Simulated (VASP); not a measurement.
Crystal: MnO.

```
Mn O
1.0
     3.37170    0.00000    0.00000
    -1.68585    2.91998    0.00000
     0.00000    0.00000    5.38550
Mn O
2 2
Direct
  0.33333 0.66667 0.01096
  0.66667 0.33333 0.51096
  0.33333 0.66667 0.37547
  0.66667 0.33333 0.87547
```

Measurements of this composition are mostly on another form, of space group No. 225.

Base run:

```yaml
Program: VASP 6.6.1
Functional: PBEsol
Potentials_or_basis: VASP PAW PBE potentials, release 64 (Mn_pv, O)
Cutoff: 520 eV
k_mesh: 6 × 6 × 4
Occupations: gaussian, width 0.05 eV
Spin: no spin polarisation
```

Its results: band gap on the k mesh none (metal or under the smearing width); pressure -35.0 GPa; largest force 0.303 eV/Å.

**Question.** The run is repeated on the same cell with these changes: spin from no spin polarisation to collinear spin, antiferromagnetic start; further incar settings from ALGO = Fast; EDIFF = 1e-07; NBANDS = 27 to ALGO = Fast; EDIFF = 1e-07. What comes out?

**Answer.** Band gap on the k mesh none (metal or under the smearing width); pressure -5.4 GPa; net moment 0.00 μB per cell; site moments Mn +4.21, -4.21; O -0.07, +0.07 μB; largest force 0.049 eV/Å.

Caveats: the PAW data sets were made with another functional, which shifts forces and pressure a little; semilocal functionals often make such compounds metallic where correlation or magnetic order opens a gap, which also shifts bond lengths; the pressure on the cell as given is tens of GPa (some runs).

Run times: of two timed runs behind this (PBEsol single point; inputs of 4 atoms), the shorter took 29 s of wall time and the longer 72 s, on one MPI rank of Intel Xeon Platinum 8488C (Sapphire Rapids). Launch command: `mpirun -np 1 vasp_std > vasp.out`. The hosts were shared with other jobs.
